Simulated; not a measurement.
TiNCl:

```
Ti Cl N
1.0
     3.25800    0.00000    0.00000
     0.00000    3.93700    0.00000
     0.00000    0.00000    7.80300
Ti Cl N
2 2 2
Direct
  0.50000 0.00000 0.90000
  0.00000 0.50000 0.10000
  0.00000 0.00000 0.67000
  0.50000 0.50000 0.33000
  0.00000 0.00000 0.05000
  0.50000 0.50000 0.95000
```

Base run:

```yaml
Program: an electronic-structure code
Functional: r2SCAN
Potentials_or_basis: all-electron LAPW, scalar-relativistic
Cutoff: 343 eV
Density_cutoff: 1370 eV
Basis_error_allowed: 0.002 eV/atom
k_mesh: 8 × 7 × 4
Occupations: fermi-dirac, width 0.05 eV
Spin: no spin polarisation
```

Its results: band gap on the k mesh 0.89 eV, direct; pressure 0.5 GPa; largest force 0.555 eV/Å.

Question: The run is repeated on the same cell with these changes: functional from r2SCAN to PBEsol. What comes out?

Answer: Band gap on the k mesh 0.56 eV, direct; pressure -1.6 GPa; largest force 0.676 eV/Å.

r2SCAN gives the wider gap, since meta-GGAs in the generalised Kohn-Sham scheme recover part of the derivative discontinuity.

Not every run made on this cell is shown here.

Wall-clock times with 6 atoms in the input: r2SCAN band structure, 26 s; PBEsol band structure, 32 s. They ran on 4 threads of Intel Xeon Platinum 8488C (Sapphire Rapids). The times give a sense of scale, and aren't a controlled comparison. The hosts were shared, and the program was a development build.
